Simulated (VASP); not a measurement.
Wanted: the native input for a VASP 6.6.1 run.

* Task: band structure
* Functional: PBE
* Potentials or basis: VASP PAW PBE potentials, release 64 (Al, O)
* Cutoff: 520 eV
* k mesh: 7 × 7 × 7
* Occupations: fermi-dirac, width 0.05 eV
* Spin: no spin polarisation
* Further INCAR settings: ALGO = Normal; EDIFF = 1e-07; NBANDS = 35

The structure of Al2O3 lies in POSCAR:

```
Al2O3
1.0
    2.3988000139      1.3849478338      4.4627087000
   -2.3988000139      1.3849478338      4.4627087000
    0.0000000000     -2.7698956675      4.4627087000
Al O
4 6
Direct
    0.6931981500      0.6931981500      0.6931981500
    0.3068018500      0.3068018500      0.3068018500
    0.5000000000      0.5000000000      0.5000000000
    0.0000000000      0.0000000000      0.0000000000
    0.1079725200      0.3960377100      0.7203614700
    0.2796385300      0.8920274800      0.6039622900
    0.6039622900      0.2796385300      0.8920274800
    0.3960377100      0.7203614700      0.1079725200
    0.7203614700      0.1079725200      0.3960377100
    0.8920274800      0.6039622900      0.2796385300
```

Measurements of this composition are mostly on another form, of space group No. 167.

These files were run (other wordings do the same):

INCAR

```
PREC     = Accurate       # precision mode
ENCUT    = 520            # plane-wave cutoff, eV
EDIFF    = 1E-7           # SCF threshold, eV
ISMEAR   = -1             # smearing method
SIGMA    = 0.05           # smearing width, eV
LREAL    = F              # projectors in reciprocal space
LASPH    = T              # aspherical terms in the spheres
NELM     = 60             # most SCF steps
ALGO     = Normal         # electronic algorithm
ISIF     = 2              # what is computed and relaxed
LWAVE    = F              # write WAVECAR
LCHARG   = F              # write CHGCAR
GGA      = PE             # functional
NBANDS   = 35             # bands
```

KPOINTS

```
regular mesh
0
Gamma
  7 7 7
```

KPOINTS_OPT

```
path GLB1,BZGX,QFP1Z,LP
20
line-mode
reciprocal
 0.0000000000  0.0000000000  0.0000000000  G
 0.5000000000  0.0000000000  0.0000000000  L

 0.5000000000  0.0000000000  0.0000000000  L
 0.5000000000  0.2308730922 -0.2308730922  B1

 0.7691269078  0.5000000000  0.2308730922  B
 0.5000000000  0.5000000000  0.5000000000  Z

 0.5000000000  0.5000000000  0.5000000000  Z
 0.0000000000  0.0000000000  0.0000000000  G

 0.0000000000  0.0000000000  0.0000000000  G
 0.3654365461  0.0000000000 -0.3654365461  X

 0.6345634539  0.3654365461  0.0000000000  Q
 0.5000000000  0.5000000000  0.0000000000  F

 0.5000000000  0.5000000000  0.0000000000  F
 0.6345634539  0.6345634539  0.2308730922  P1

 0.6345634539  0.6345634539  0.2308730922  P1
 0.5000000000  0.5000000000  0.5000000000  Z

 0.5000000000  0.0000000000  0.0000000000  L
 0.7691269078  0.3654365461  0.3654365461  P
```

Potentials or basis: VASP PAW PBE potentials, release 64 (Al, O).

Command:

```console
$ cat potpaw_PBE.64/Al/POTCAR potpaw_PBE.64/O/POTCAR > POTCAR
$ mpirun -np 1 vasp_std > vasp.out
```

Results of the run:

The pressure is 8.0 GPa and the largest force is 0.246 eV/Å. The band gap on the k mesh is 6.07 eV, indirect (least direct gap 6.09 eV) and the band gap along the path is 6.06 eV, indirect (least direct gap 6.09 eV).

Wall time 5.2 min on 1 thread of Intel(R) Xeon(R) 6975P-C (Granite Rapids), on a shared host, peak memory 0.35 GiB.
